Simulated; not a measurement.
**How much do the gradients of BaGe₂S₅ depend on the method?**

Cell: a structure deposited in the COD, ions relaxed with PBE at fixed cell.

Space group Fd-3m:1 (No. 227); a = 14.8990 Å.

| site | Wyckoff | site symmetry | x | y | z |
| --- | --- | --- | --- | --- | --- |
| Ba | 16d | .-3m | 0.1250 | 0.1250 | 0.6250 |
| Ge | 32e | .3m | 0.8341 | 0.8341 | 0.3341 |
| S13 | 32e | .3m | 0.9179 | 0.9179 | 0.4179 |
| S21 | 48f | 2.mm | 0.7500 | 0.7500 | 0.4267 |

One atom of each set is listed; the run and its k-mesh use a cell of 32 atoms with edges of 10.54, 10.54, 10.54 Å.

First run. Computed with an electronic-structure code: DFT, PBE, plane waves and PAW, scalar-relativistic, 420 eV cutoff, Γ-centred 4×4×4 k-points, Fermi–Dirac smearing 0.02 eV.

```tsv
site	V_zz (10²¹ V/m²)	η
Ba	-13.51	0.00
Ge	-4.52	0.00
S13	16.35	0.00
S21	-19.50	0.31
```

Second run. The same atoms and settings, except that the functional is r2SCAN and the cutoff is 500 eV.

(1) Given the first result, estimate the second.

Answers

(1) 

| site | V_zz | η | change of V_zz |
| --- | --- | --- | --- |
| Ba | -14.54 | 0.00 | -1.03 |
| Ge | -5.00 | 0.00 | -0.48 |
| S13 | 16.45 | 0.00 | +0.10 |
| S21 | -19.22 | 0.31 | +0.28 |

The largest change of V_zz is on Ba, from -13.51 to -14.54. In per cent, |V_zz| changes by +8 on Ba, +11 on Ge, -1 to +1 on S (all sites that start above 0.5).

Without spin–orbit coupling (the program notes it for Ba) the gradients can shift by some per cent, and by up to a factor of two, as the program warns.
For the second run: The largest force is 0.4 eV/Å, so the atoms aren't at the calculated equilibrium and relaxing them would move these values.

Run times: of two timed runs behind this (inputs of 32 atoms), the shorter needed 3.3 min of wall time and the longer 4 min, on one thread of Arm Neoverse V2. Launch command: `dft run input.yaml --threads 1 --pin off --max-ram 3072MiB --backend cpu --events-out ev --progress --plain --runs-dir out`. The hosts were shared, so the times are rough. The program was a development build.
